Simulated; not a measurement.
TlBr (Fm-3m) from a database of computed structures, relaxed with r2SCAN+rVV10, was run under altered settings. All numbers are computed, without spin polarisation but where a row says otherwise.

```xyz
2
Lattice="0.0000 3.3017 3.3017 3.3017 0.0000 3.3017 3.3017 3.3017 0.0000" Properties=species:S:1:pos:R:3 pbc="T T T"
Tl    0.0000    0.0000    0.0000
Br    3.3017    3.3017    3.3017
```

The base run's other keys:
```yaml
kpoints:
  mp_grid: { grid: [4, 4, 4] }
hamiltonian:
  xc: hse06
scf:
  occupations: { method: fixed }
  n_extra_bands: 4
```

It takes 11 iterations with 1411 plane waves at 420 eV and 8 k points, and leaves a mean stress of +1.41 GPa. The gap over this mesh is 2.715 eV. It ran on 4 threads of Arm Neoverse V2, on a shared host.

Outcomes, with energy and stress as changes against the base:
```
                                  setting    outcome  ΔF (meV/atom)  Δ mean stress (GPa)  gap on the mesh (eV)  iterations  wall time
PBE hybrid, exx coeff 0.35, omega 0.3 1/Å  converged              –                 -0.1                 2.745          11      5.7 s
 PBE hybrid, exx coeff 0.2, omega 0.1 1/Å  converged              –                  0.0                 2.814          10      5.2 s
                     scf.n_extra_bands: 1  converged            0.0                  0.0                 2.715          12      5.5 s
```
A dash marks a value that wasn't obtained or can't be compared. Stress is positive in compression. The base took 5.4 s.

- PBE hybrid, exx coeff 0.35, omega 0.3 1/Å. That is 35 % exact exchange, screened with ω = 0.3 1/Å, against HSE06's 25 % screened at 0.208 1/Å. The mean stress moves by -0.1 GPa and the gap on the mesh by +0.030 eV (to 2.745). Totals of different functionals aren't comparable.
- PBE hybrid, exx coeff 0.2, omega 0.1 1/Å. That is 20 % exact exchange, screened with ω = 0.1 1/Å, against HSE06's 25 % screened at 0.208 1/Å. The mean stress moves by 0.0 GPa and the gap on the mesh by +0.100 eV (to 2.814). Totals of different functionals aren't comparable. The program warns that on this mesh the truncation of the exchange isn't bounded, so part of the change can be an error of the mesh.

Within 1 meV an atom, 0.1 GPa and 0.005 eV of the base stay: scf.n_extra_bands: 1.

Spin-orbit coupling is left out; in compounds of Pb, Bi, Tl or Hg it can lower a gap by up to about 1 eV, split its edges or invert the bands.

The stress of a hybrid is loosely converged in these runs.

The meshes of the hybrids are coarse, so their gaps aren't converged to the digits shown.
